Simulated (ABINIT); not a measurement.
Write the native input for ABINIT 10.8.3 (patched build) that does the following.

```
Task                : single point
Functional          : PBEsol
Potentials or basis : JTH PAW PBE v2.0
Cutoff              : 626 eV
k mesh              : 10 × 10 × 9
Occupations         : fermi-dirac, width 0.05 eV
Spin                : collinear spin, ferromagnetic start
Starting moments    : [3.0, 0.0, 0.0] μB
Fine-grid cutoff    : 1224.51 eV
```

CrB2:

```xyz
3
Lattice="2.9700 0.0000 0.0000 -1.4850 2.5721 0.0000 0.0000 0.0000 3.0700" Properties=species:S:1:pos:R:3 pbc="T T T"
Cr   -0.0009    0.0522    0.0087
B     1.4756    0.8775    1.4885
B     0.0186    1.6813    1.5774
```

The cell isn't the ideal one: atoms moved at random, drawn with an rms of 0.05 Å.

One way to write it, as run:

run.abi

```
pp_dirpath "./"
pseudos "Cr.GGA_PBE-JTH.xml, B.GGA_PBE-JTH.xml"

acell 5.6124865901 5.6124865901 5.8014592026
rprim
     1.0000000000     0.0000000000     0.0000000000
    -0.5000000000     0.8660254038     0.0000000000
     0.0000000000     0.0000000000     1.0000000000
ntypat 2
znucl 24 5
natom 3
typat 1 2 2
xred
     0.0098560000     0.0203000000     0.0028220000
     0.6674140000     0.3411650000     0.4848620000
     0.3331070000     0.6536600000     0.5138220000
chkprim 0
chksymtnons 0
tolsym 1.0e-6

ecut 23.0
pawecutdg 45.0
pawxcdev 0
pawovlp 30

kptopt 1
ngkpt 10 10 9
nshiftk 1
shiftk 0.0 0.0 0.0

ixc -116133

nband 15
occopt 3
tsmear 0.05 eV

nsppol 2
spinat
     0.0000000000     0.0000000000     3.0000000000
     0.0000000000     0.0000000000     0.0000000000
     0.0000000000     0.0000000000     0.0000000000

nstep 100
tolvrs 1.0e-9

iomode 3
prtwf 0
prteig 0
prtebands 0
enunit 2
prtden 1
prtvha 1
prtvclmb 1
prtpot 1
```

Potentials or basis: JTH PAW PBE v2.0.

The run is started by

```console
$ mpirun --bind-to none -np 4 abinit run.abi > log 2>&1
```

It gave:

- Pressure: -10.4 GPa
- Largest force: 1.309 eV/Å
- Band gap on the k mesh: none (metal or under the smearing width)
- Net moment: 1.10 μB per cell
- Site moments: Cr +1.07; B -0.01 μB

Caveat: the PAW data sets were made with another functional, which shifts forces and pressure a little; a cell with one magnetic atom can't hold antiferromagnetic order, which such compounds often take; the atomic spheres overlap.

It took 2.7 min on 4 MPI ranks on Arm Neoverse V1, on a shared host, peak memory 0.84 GiB a rank.
